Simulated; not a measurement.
# CuO (P1): further runs

Runs on CuO. Level: BLYP. Tasks: single point, equation of state.

All numbers are computed with an electronic-structure code; they aren't measurements. Logs are shortened: lines on timing, memory, paths and dates and some standing lists are left out, and cuts for length are marked.

## Step 1: The crystal as given

The typed cell holds 4 atoms: a = 2.993 Å, b = 2.993 Å, c = 5.184 Å, α = 73.22°, β = 73.22°, γ = 60.00°.

The cell comes from a database or a generator and needn't be the stable form of this composition.

## Step 2: Single point, BLYP, 8.91 Å³/atom (volume scaled by 0.94)

Contents of input.yaml:

```yaml
crystal:
  lattice:
    - [0.0, -2.0733527743, -2.0733527743]
    - [-2.0733527743, 0.0, -2.0733527743]
    - [2.0733527743, 2.0733527743, -4.1467055485]
  atoms:
    - { symbol: Cu, position: [0.50388754, 0.47698801, 0.4880064] }
    - { symbol: Cu, position: [0.00388754, 0.97698801, 0.9880064] }
    - { symbol: O, position: [0.74611246, 0.77301199, 0.7619936] }
    - { symbol: O, position: [0.24611246, 0.27301199, 0.2619936] }
hamiltonian:
  xc: blyp
  pseudopotentials: { kind: paw }
kpoints:
  mp_grid: { grid: [10, 10, 6] }
scf:
  occupations: { method: fermi_dirac, width: 0.05 }
output:
  forces: true
  stress: true
  eigenvalues: true
```

Potentials or basis: built-in PAW.

Launch:

```sh
dft run input.yaml --threads 2 --pin off --max-ram 5632MiB --backend cpu --events-out ev --progress --plain --runs-dir out
```

Output:

```text
Warning: RAYON_NUM_THREADS=2 ignored (pool sized by the plan → 2); use --threads N
Engine: dft, aarch64-unknown-linux-gnu
Pseudopotentials: kind: paw
Pseudopotential: Cu, paw, valence charge 19, recommended cutoff 420 eV (normal), Cu.paw
Pseudopotential: O, paw, valence charge 6, recommended cutoff 420 eV (normal), O.paw
Functional definition: BLYP
  parameter beta = 0.0042
  parameter a = 0.04918
  parameter b = 0.132
  parameter c = 0.2533
  parameter d = 0.349
  exchange = b88_x(beta = beta)
  correlation = lyp_c(a = a, b = b, c = c, d = d)
Crystal: 4 atoms, lattice volume = 35.652 Å³
Basis set: ecut = 420 eV, 683 PW (Γ), exchange–correlation on 40×40×72 points (8 copies of the dense FFT grid, shifted against one another)
Bands: 30, of which v1, the nominal top of the filled ones, is band 25 counted from 1 (24 counted from 0)
Symmetry: 2 space group operations
Space group: P1 (ITA 1), of the structure as read, at distance tolerance 3.3e-5 Å
k-points: 304 of 600 (time reversal used)
Non-local potential: Cu, projectors of the file, l = 0: 3, l = 1: 2, l = 2: 3, l = 3: 1
Non-local potential: O, projectors of the file, l = 0: 2, l = 1: 2, l = 2: 1
PAW form: soft (Blöchl's): semilocal exchange-correlation on the pseudo side does not see the compensation charge
PAW frozen core: Cu, regenerated for the run's functional, and the local potential with it (the file was generated under x = pbe(κ = 0.804, μ = 0.2195149727645171), c = pbe(β = 0.06672455060314922))
PAW frozen core: O, regenerated for the run's functional, and the local potential with it (the file was generated under x = pbe(κ = 0.804, μ = 0.2195149727645171), c = pbe(β = 0.06672455060314922))
PAW one-centre angular grid: Cu, 590 points (default); XC on 64 Gauss nodes
PAW one-centre angular grid: O, 110 points (default); XC on 64 Gauss nodes
Initial density: superposition of atomic densities (neutral atoms: chi_scale 0, normalization atom), corrected by the library's trained network
Initial wavefunctions: pseudopotential atomic-orbital guess
Functional: x = b88, c = lyp
SCF iter   1: F=—  HF=-14403.426710 eV  |F-HF|=—  |Δ(HF+E_count)|=         —  Δρ=2.23e-2  dr2=1.27e-1  ethr=1.77e-3  ⟨swp⟩=5.3  Hψ=30756  notcnv=0
preconditioner: auto → Kerker (q_TF=auto, 2.887 Å⁻¹)  [metal: Δε(μ)=0.008 eV  Ē_g=12.231 eV  σ=0.050 eV  W_gap=0.04  n_scr=16 (ndim 8)  ℏωp=36.3 eV  f_vac=0.000  D(μ)=3.08/eV (n_scr^D=36)]
SCF iter   2: F=—  HF=-14403.399581 eV  |F-HF|=—  |Δ(HF+E_count)|=   2.71e-2  Δρ=9.50e-3  dr2=2.70e-2  ethr=2.54e-4  ⟨swp⟩=2.2  Hψ=13645  notcnv=0
SCF iter   3: F=—  HF=-14403.393606 eV  |F-HF|=—  |Δ(HF+E_count)|=   5.97e-3  Δρ=2.61e-3  dr2=1.84e-3  ethr=5.40e-5  ⟨swp⟩=2.1  Hψ=15061  notcnv=0
SCF iter   4: F=—  HF=-14403.393313 eV  |F-HF|=—  |Δ(HF+E_count)|=   2.93e-4  Δρ=1.22e-3  dr2=3.47e-4  ethr=3.69e-6  ⟨swp⟩=2.2  Hψ=13950  notcnv=0
SCF iter   5: F=—  HF=-14403.393428 eV  |F-HF|=—  |Δ(HF+E_count)|=   1.14e-4  Δρ=2.17e-4  dr2=1.11e-5  ethr=6.94e-7  ⟨swp⟩=2.0  Hψ=13561  notcnv=0
SCF iter   6: F=—  HF=-14403.393415 eV  |F-HF|=—  |Δ(HF+E_count)|=   1.29e-5  Δρ=5.68e-5  dr2=4.80e-7  ethr=2.22e-8  ⟨swp⟩=2.0  Hψ=14281  notcnv=0
SCF iter   7: F=—  HF=-14403.393415 eV  |F-HF|=—  |Δ(HF+E_count)|=   7.51e-8  Δρ=1.66e-5  dr2=4.26e-8  ethr=2.00e-10  ⟨swp⟩=5.4  Hψ=39312  notcnv=0
SCF iter   8: F=-14403.393415 eV  HF=-14403.393415 eV  |F-HF|=4.52e-9  |Δ(HF+E_count)|=   1.41e-7  Δρ=8.73e-6  dr2=1.93e-8  ethr=8.52e-11  ⟨swp⟩=4.8  Hψ=34534  notcnv=0
SCF 1 converged in 8 iterations: F = -14403.393415 eV  dr2 = 1.93e-8
SCF converged after 8 iterations
Free energy (F): -14403.393415 eV
Harris-Foulkes:  -14403.393415 eV  (|F-HF|=4.52e-9)
Internal energy: -14403.369026 eV  (E = F + TS)
E sigma→0 (E₀):  -14403.381221 eV
Entropy (-TS):   -0.024389 eV (-6.097 meV/atom)
Fermi energy:    14.865101 eV
--- Per-component energies (eV) ---
  E_band       = -714.625410
  E_kinetic    = 948.722402
  E_local      = -8983.335283  (includes V_loc(G=0)·N_el)
  E_nonlocal   = 878.776494
  E_hartree    = 3916.509516
  E_xc         = -321.336886
  E_vxc        = -411.370851  (∫ρ·V_xc dr)
  E_paw        = -3674.148552  (= ΣΔE_a)
  E_vpaw       = -980.430422  (= ΣTr[D̂ρ^β])
  E_aug_tail   = 0.005505  (compensation charges beyond the density's cutoff)
  E_ewald      = -7168.568670
  E_core_change = 0.006447  (= ΣΔE_core)
  E_smearing   = -0.024389  (= −TS)
  E_closure    = 0.000000  (closes the sum)
  Σ components = -14403.393415   (vs F -14403.393415, Δ=0.00e0)
--- Forces (eV/Å), atoms counted from 1 ---
  atom   1  Cu    -0.29878198     0.43153721    -1.51887277
  atom   2  Cu    -0.29878198     0.43153721    -1.51887277
  atom   3  O      0.29877892    -0.43153238     1.51885957
  atom   4  O      0.29877892    -0.43153238     1.51885957
  max |Σ_I F_I| component: 2.64e-5 eV/Å
--- Stress (GPa, compression-positive) ---
       24.471691       0.349139      -1.047247
        0.349139      25.478919       1.551639
       -1.047247       1.551639      34.865660
  P = ⅓ Tr σ = 28.2721 GPa (282.721 kbar)
--- Band table (eV; the first three rows and the last of 304) ---
  k-point 0: bands = ["-97.2973", "-97.2955", "-54.8214", "-54.8115", "-54.7715", "-54.7578", "-54.7546", "-54.7509", "-5.2762", "-3.8466", "6.8151", "9.3608", "9.5353", "11.0390", "11.3065", "11.3415", "12.1286", "12.3717", "12.7720", "12.8097", "13.0506", "13.1345", "13.2759", "13.5658", "15.4314", "15.6091", "16.7127", "21.1718", "24.8236", "29.1024"]
  k-point 1: bands = ["-97.2972", "-97.2957", "-54.8206", "-54.8120", "-54.7707", "-54.7588", "-54.7544", "-54.7512", "-5.1948", "-3.9615", "7.0664", "9.4466", "9.6264", "10.6205", "11.0604", "11.3518", "12.1470", "12.3158", "12.7209", "12.7598", "12.7600", "13.1969", "13.5006", "13.8186", "15.3546", "15.5033", "17.2217", "20.9990", "25.0902", "29.3683"]
  k-point 2: bands = ["-97.2969", "-97.2960", "-54.8186", "-54.8137", "-54.7683", "-54.7614", "-54.7538", "-54.7520", "-4.9642", "-4.2574", "7.7594", "9.6982", "9.7727", "9.8972", "10.5849", "10.9043", "12.2379", "12.3261", "12.5832", "12.6285", "12.6834", "13.0111", "14.0862", "14.2939", "15.1028", "15.2113", "18.3109", "20.4268", "25.9514", "29.3596"]
  k-point 303: bands = ["-97.2953", "-97.2953", "-54.8264", "-54.8264", "-54.7689", "-54.7689", "-54.7568", "-54.7568", "-3.8039", "-3.8039", "7.8510", "7.8510", "9.2820", "9.2820", "10.0220", "10.0220", "12.3144", "12.3144", "12.8782", "12.8782", "13.1174", "13.1174", "14.1169", "14.1169", "14.3894", "14.3894", "22.3672", "22.3672", "25.0088", "25.0088"]
```

It took 17 s on 2 threads of Arm Neoverse V1, shared host; peak memory 0.49 GiB.

What came out:

```yaml
Free_energy: -14403.3934 eV
Pressure: 28.3 GPa
Largest_force: 1.607 eV/Å
Band_gap_on_the_k_mesh: none (metal or under the smearing width)
```

Caveat: the pressure holds a Pulay correction of +1.0 GPa for the finite cutoff; the run has no spin polarisation; semilocal functionals often make such compounds metallic where correlation or magnetic order opens a gap, which also shifts bond lengths; the PAW data sets come from PBE, with cores solved anew for the run's functional, which leaves a small shift of forces and pressure; forces of over 1 eV/Å show positions far from the minimum, so gaps and moduli don't describe the material at rest.

## Step 3: Single point, BLYP, 9.10 Å³/atom (volume scaled by 0.96)

input.yaml: that of step 2 with these lines changed.

```diff
@@ -2,5 +2,5 @@
   lattice:
-    - [0.0, -2.0733527743, -2.0733527743]
-    - [-2.0733527743, 0.0, -2.0733527743]
-    - [2.0733527743, 2.0733527743, -4.1467055485]
+    - [0.0, -2.0879543312, -2.0879543312]
+    - [-2.0879543312, 0.0, -2.0879543312]
+    - [2.0879543312, 2.0879543312, -4.1759086624]
   atoms:
@@ -21 +21,5 @@
   eigenvalues: true
+  write_density: true
+  write_potential: true
+  elf: true
+  volumetric_format: npy
```

Potentials or basis: built-in PAW.

Launch:

```sh
dft run input.yaml --threads 2 --pin off --max-ram 5632MiB --backend cpu --events-out ev --progress --plain --runs-dir out
```

Run time: 25 s. Hardware: 2 threads of Arm Neoverse V1, shared host; peak memory 0.5 GiB.

It converged, with:

* Free energy: -14403.5140 eV
* Pressure: 22.7 GPa
* Largest force: 1.477 eV/Å
* Band gap on the k mesh: none (metal or under the smearing width)

Caveat: the pressure holds a Pulay correction of +1.0 GPa for the finite cutoff; the run has no spin polarisation; semilocal functionals often make such compounds metallic where correlation or magnetic order opens a gap, which also shifts bond lengths; the PAW data sets come from PBE, with cores solved anew for the run's functional, which leaves a small shift of forces and pressure; forces of over 1 eV/Å show positions far from the minimum, so gaps and moduli don't describe the material at rest.

## Step 4: Single point, BLYP, 9.29 Å³/atom (volume scaled by 0.98)

input.yaml: that of step 3 with these lines changed.

```diff
@@ -2,5 +2,5 @@
   lattice:
-    - [0.0, -2.0879543312, -2.0879543312]
-    - [-2.0879543312, 0.0, -2.0879543312]
-    - [2.0879543312, 2.0879543312, -4.1759086624]
+    - [0.0, -2.1023544713, -2.1023544713]
+    - [-2.1023544713, 0.0, -2.1023544713]
+    - [2.1023544713, 2.1023544713, -4.2047089426]
   atoms:
@@ -21,5 +21 @@
   eigenvalues: true
-  write_density: true
-  write_potential: true
-  elf: true
-  volumetric_format: npy
```

Launch:

```sh
dft run input.yaml --threads 2 --pin off --max-ram 5632MiB --backend cpu --events-out ev --progress --plain --runs-dir out
```

It took 17 s on 2 threads of Arm Neoverse V1, shared host; peak memory 0.49 GiB.

Results (log left out):

| Item | Value |
| --- | --- |
| Free energy | -14403.6097 eV |
| Pressure | 17.8 GPa |
| Largest force | 1.356 eV/Å |
| Band gap on the k mesh | none (metal or under the smearing width) |

Caveat: the pressure holds a Pulay correction of +1.0 GPa for the finite cutoff; the run has no spin polarisation; semilocal functionals often make such compounds metallic where correlation or magnetic order opens a gap, which also shifts bond lengths; the PAW data sets come from PBE, with cores solved anew for the run's functional, which leaves a small shift of forces and pressure; forces of over 1 eV/Å show positions far from the minimum, so gaps and moduli don't describe the material at rest.

## Step 5: Single point, BLYP, 9.48 Å³/atom

input.yaml: that of step 4 with these lines changed.

```diff
@@ -2,5 +2,5 @@
   lattice:
-    - [0.0, -2.1023544713, -2.1023544713]
-    - [-2.1023544713, 0.0, -2.1023544713]
-    - [2.1023544713, 2.1023544713, -4.2047089426]
+    - [0.0, -2.11656, -2.11656]
+    - [-2.11656, 0.0, -2.11656]
+    - [2.11656, 2.11656, -4.23312]
   atoms:
```

Launch:

```sh
dft run input.yaml --threads 2 --pin off --max-ram 5632MiB --backend cpu --events-out ev --progress --plain --runs-dir out
```

It took 15 s on 2 threads of Arm Neoverse V1, shared host; peak memory 0.5 GiB.

The run converged. Its results:

| Item | Value |
| --- | --- |
| Free energy | -14403.6832 eV |
| Pressure | 13.3 GPa |
| Largest force | 1.243 eV/Å |
| Band gap on the k mesh | none (metal or under the smearing width) |

Caveat: the pressure holds a Pulay correction of +1.0 GPa for the finite cutoff; the run has no spin polarisation; semilocal functionals often make such compounds metallic where correlation or magnetic order opens a gap, which also shifts bond lengths; the PAW data sets come from PBE, with cores solved anew for the run's functional, which leaves a small shift of forces and pressure; forces of over 1 eV/Å show positions far from the minimum, so gaps and moduli don't describe the material at rest.

## Step 6: Single point, BLYP, 9.67 Å³/atom (volume scaled by 1.02)

input.yaml: that of step 5 with these lines changed.

```diff
@@ -2,5 +2,5 @@
   lattice:
-    - [0.0, -2.11656, -2.11656]
-    - [-2.11656, 0.0, -2.11656]
-    - [2.11656, 2.11656, -4.23312]
+    - [0.0, -2.1305773621, -2.1305773621]
+    - [-2.1305773621, 0.0, -2.1305773621]
+    - [2.1305773621, 2.1305773621, -4.2611547243]
   atoms:
```

Potentials or basis: built-in PAW.

Launch:

```sh
dft run input.yaml --threads 2 --pin off --max-ram 5632MiB --backend cpu --events-out ev --progress --plain --runs-dir out
```

It took 15 s on 2 threads of Arm Neoverse V1, shared host; peak memory 0.51 GiB.

It converged, with:

- Free energy: -14403.7368 eV
- Pressure: 9.3 GPa
- Largest force: 1.137 eV/Å
- Band gap on the k mesh: none (metal or under the smearing width)

Caveat: the pressure holds a Pulay correction of +0.9 GPa for the finite cutoff; the run has no spin polarisation; semilocal functionals often make such compounds metallic where correlation or magnetic order opens a gap, which also shifts bond lengths; the PAW data sets come from PBE, with cores solved anew for the run's functional, which leaves a small shift of forces and pressure; forces of over 1 eV/Å show positions far from the minimum, so gaps and moduli don't describe the material at rest.

## Step 7: Single point, BLYP, 9.86 Å³/atom (volume scaled by 1.04)

input.yaml: that of step 6 with these lines changed.

```diff
@@ -2,5 +2,5 @@
   lattice:
-    - [0.0, -2.1305773621, -2.1305773621]
-    - [-2.1305773621, 0.0, -2.1305773621]
-    - [2.1305773621, 2.1305773621, -4.2611547243]
+    - [0.0, -2.1444126677, -2.1444126677]
+    - [-2.1444126677, 0.0, -2.1444126677]
+    - [2.1444126677, 2.1444126677, -4.2888253355]
   atoms:
```

Launch:

```sh
dft run input.yaml --threads 2 --pin off --max-ram 5632MiB --backend cpu --events-out ev --progress --plain --runs-dir out
```

Run time: 15 s. Hardware: 2 threads of Arm Neoverse V1, shared host; peak memory 0.51 GiB.

It converged, with:

```
Free energy            : -14403.7722 eV
Pressure               : 5.7 GPa
Largest force          : 1.039 eV/Å
Band gap on the k mesh : none (metal or under the smearing width)
```

Caveat: the pressure holds a Pulay correction of +0.9 GPa for the finite cutoff; the run has no spin polarisation; semilocal functionals often make such compounds metallic where correlation or magnetic order opens a gap, which also shifts bond lengths; the PAW data sets come from PBE, with cores solved anew for the run's functional, which leaves a small shift of forces and pressure; forces of over 1 eV/Å show positions far from the minimum, so gaps and moduli don't describe the material at rest.

## Step 8: Single point, BLYP, 10.05 Å³/atom (volume scaled by 1.06)

input.yaml: that of step 7 with these lines changed.

```diff
@@ -2,5 +2,5 @@
   lattice:
-    - [0.0, -2.1444126677, -2.1444126677]
-    - [-2.1444126677, 0.0, -2.1444126677]
-    - [2.1444126677, 2.1444126677, -4.2888253355]
+    - [0.0, -2.1580717154, -2.1580717154]
+    - [-2.1580717154, 0.0, -2.1580717154]
+    - [2.1580717154, 2.1580717154, -4.3161434309]
   atoms:
```

Launch:

```sh
dft run input.yaml --threads 2 --pin off --max-ram 5632MiB --backend cpu --events-out ev --progress --plain --runs-dir out
```

Run time: 15 s. Hardware: 2 threads of Arm Neoverse V1, shared host; peak memory 0.52 GiB.

The run converged. Its results:

```yaml
Free_energy: -14403.7914 eV
Pressure: 2.5 GPa
Largest_force: 0.946 eV/Å
Band_gap_on_the_k_mesh: none (metal or under the smearing width)
```

Caveat: the pressure holds a Pulay correction of +0.9 GPa for the finite cutoff; the run has no spin polarisation; semilocal functionals often make such compounds metallic where correlation or magnetic order opens a gap, which also shifts bond lengths; the PAW data sets come from PBE, with cores solved anew for the run's functional, which leaves a small shift of forces and pressure.

## Step 9: Equation of state, BLYP

Potentials or basis: built-in PAW.

No new run: the results of the series are fitted here.

What came out:

```yaml
Equilibrium_volume: "10.21 Å³/atom (rough: see the caveat)"
Bulk_modulus_at_fixed_shape_and_positions: 153 GPa (rough)
```

Energy against volume, from the lowest point:
| volume (Å³/atom) | energy (meV/atom) |
| --- | --- |
| 8.913 | 99.49 |
| 9.103 | 69.35 |
| 9.292 | 45.41 |
| 9.482 | 27.04 |
| 9.671 | 13.64 |
| 9.861 | 4.80 |
| 10.051 | 0.00 |

Caveat: the potentials were made for another functional, which shifts forces and pressure; the minimum lies near or beyond the end of the volumes run; the cell was scaled at fixed shape and fractional positions, which overstates the stiffness of a crystal with free parameters, most of all of layers and chains; the run has no spin polarisation.
